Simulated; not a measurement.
## YTl: the change of pressure with volume scale

All results are calculated. Periodic Kohn-Sham DFT of a crystal at fixed atoms, scaled to volume_scale times the given cell; pressure positive in compression, energy less spherical unpolarised free atoms, largest_vzz the field gradient of largest size among the nuclei.

The cell before it is scaled or strained (space group Pm-3m, No. 221):
```
YTl
1.0
      3.7510     0.0000     0.0000
      0.0000     3.7510     0.0000
      0.0000     0.0000     3.7510
Y Tl
1 1
Direct
  0.50000 0.50000 0.50000
  0.00000 0.00000 0.00000
```

Settings of every row: method frozen-core PAW; functional PBE; relativity scalar; k mesh 11x11x11; filling fermi-dirac; smearing width 0.08 eV; wave cutoff 420 eV; paw set soft_2.

Atom start moment: 0 on all atoms.

Limits: no spin-orbit coupling on heavy atoms.

```csv
row,volume scale,V (Å³/atom),pressure (GPa)
1,0.9405,24.818,7.084
2,0.98,25.861,3.808
3,1,26.388,2.408
4,1.02,26.916,?
5,1.06,27.972,-0.954
```

Question: what pressure should row 4 give?

Worked fit of pressure. Take u = (V_r/V)^(2/3) − 1 with V_r = 26.125 Å³ an atom, which is twice the finite (Eulerian) strain; such expansions in the strain, on which the Birch-Murnaghan equation of state is built, carry the rest volume and the bulk modulus. The shown rows have u = 0.03481, 0.00679, -0.00666, -0.04452. Least squares give pressure = 3.0876 + 104.258 × u + 302.79 × u² GPa; a straight line predicts inner rows, each left out in turn, worse (root mean square 0.31 against 0.0029 GPa). The rows lie off it by 0.000, -0.001, 0.001, 0.000. The pressure vanishes at u = -0.0327, or V = 27.46 Å³ an atom, and there the bulk modulus at fixed shape and fractions is B = −V dP/dV = (2/3)(1 + u) dP/du = 54.5 GPa. The withheld row has u = -0.01969, so the fit gives 3.0876 + 104.258 × (-0.01969) + 302.79 × (-0.01969)² = 1.152 GPa.

The calculation gave 1.158 GPa. The fit lies 0.006 GPa (0.075 % of the column's range) below it; its largest miss of a shown row is 0.001 GPa.

Cost: 5 timed runs behind this (inputs of 2 atoms) took 4.1 to 12 s of wall time each (median 4.2 s), on one thread (processor not recorded). The program was a development build.
